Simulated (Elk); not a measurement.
## Turning relativity up and down in TiPt

```yaml
crystal:
  lattice:
    - [3.19200, 0.00000, 0.00000]
    - [0.00000, 3.19200, 0.00000]
    - [0.00000, 0.00000, 3.19200]
  atoms:
    - { symbol: Ti, position: [0.50000, 0.50000, 0.50000] }
    - { symbol: Pt, position: [0.00000, 0.00000, 0.00000] }
```

The cell is entry 1523470 of the Crystallography Open Database, unrelaxed.

Computed with Elk 11.2.3 (with local patches); functional PBE, with spin–orbit coupling. Settings: a Γ-centred 10×10×10 k mesh, Fermi–Dirac smearing of 0.054 eV, R·Kmax = 7.5, lmax = 8, sphere radii Ti 2.29, Pt 2.67 bohr, no spin polarisation. Methods: all-electron APW+lo with Dirac cores.

Elk adds spin–orbit coupling in a second variation, which leaves splittings of heavy p states low (gaps of thallium halides came out 0.2 eV above those of Dirac's equation). Elk's basis wasn't converged run by run.

The speed of light is multiplied by the factor in the first column at a fixed cell: 100 is the non-relativistic limit, and factors under 1 make relativity stronger than in nature. Core levels are depths below the Fermi level (valence top where gapped).

| c/c0 | Pt 5s (eV) | Pt 4p splitting (eV) | sphere electrons − Z, Pt |
| --- | --- | --- | --- |
| 0.9 | 106.2 | 119.92 | -0.833 |
| 1 | 98.9 | ? | -0.839 |
| 2 | 81.1 | 18.58 | -0.835 |
| 100 | ? | 0.01 | ? |

Question: Fill in "Pt 4p splitting (eV)" for the row "1".

Answer: 90.55.

Question: Give the missing entry: row "100", column "Pt 5s (eV)".

Answer: 76.4.

Question: Give the missing entry: row "100", column "sphere electrons − Z, Pt".

Answer: -0.829.

Question: One more run gave Pt 5s (eV) = 77.1, Pt 4p splitting (eV) = 2.83, sphere electrons − Z, Pt = -0.830. By which factor was the speed of light scaled?

Answer: 5. The s level of the table deepens steadily as c falls, which places it among the rows.

Question: How does the Pt 4p splitting scale with c?

Answer: From c/c0 = 0.9 to 2 it falls from 119.92 to 18.58 eV, a power of c^-2.34. First-order theory gives c^−2; the excess comes from higher orders in (Z/c)², which pull the p1/2 state in.

Time and hardware: 5 timed runs behind this (inputs of 2 atoms) took 1.8 to 2.3 min of wall time each (median 2 min), on one thread of Arm Neoverse V1. Launch command: `OMP_NUM_THREADS=1 elk`. The hosts were shared with other jobs.
